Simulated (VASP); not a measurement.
A run of VASP 6.6.1 is set up as follows.

Contents of POSCAR:

```
AlP
1.0
    3.8540855059      0.0000000028      0.0001954653
   -1.9270427505      3.3377359580     -0.0001954653
    1.9272041595     -1.1126718403      3.1716732197
Al P
1 1
Direct
   -0.0003780142      0.0003780142      0.0011217655
    0.7503780142      0.2496219858      0.7488782345
```

File INCAR.step1:

```
SYSTEM = AlP
PREC = Accurate
ENCUT = 520
ISMEAR = 0
SIGMA = 0.02
LREAL = .False.
LASPH = .True.
NELM = 100
NBANDS = 11
GGA = PE
ALGO = Normal
EDIFF = 1E-4
LWAVE = .True.
LCHARG = .False.
```

Contents of INCAR.step2:

```
SYSTEM = AlP
PREC = Accurate
ENCUT = 520
EDIFF = 1E-7
ISMEAR = 0
SIGMA = 0.02
LREAL = .False.
LASPH = .True.
NELM = 100
ALGO = Normal
ISIF = 2
LWAVE = .False.
LCHARG = .False.
METAGGA = R2SCAN
LMIXTAU = .True.
NBANDS = 11
ISTART = 1
```

KPOINTS

```
regular mesh
0
Gamma
  9 9 8
  0 0 0
```

Potentials or basis: VASP PAW PBE potentials, release 64 (Al, P).

Run with:

```console
$ cat potpaw_PBE.64/Al/POTCAR potpaw_PBE.64/P/POTCAR > POTCAR
$ cp INCAR.step1 INCAR
$ mpirun -np 1 vasp_std > vasp.out
$ cp INCAR.step2 INCAR
$ mpirun -np 1 vasp_std > vasp.out
```

Question: What does it give for the pressure?

Answer: 0.4 GPa.

Question: What does it give for the band gap on the k mesh?

Answer: 1.97 eV, indirect (least direct gap 3.95 eV).

Stress tensor (GPa, compression positive):
```
 0.74  0.00  0.00
 0.00  0.74  0.00
 0.00  0.00 -0.33
```

Caveat: the PAW data sets were made with another functional, which shifts forces and pressure a little; an odd mesh through Γ misses points on the zone boundary, where band edges often lie.

Timing: the r2SCAN single point behind this (2 atoms in its input) took 2.3 min on one MPI rank of Intel Xeon 6975P-C (Granite Rapids). The host was shared with other jobs, which can slow a run.
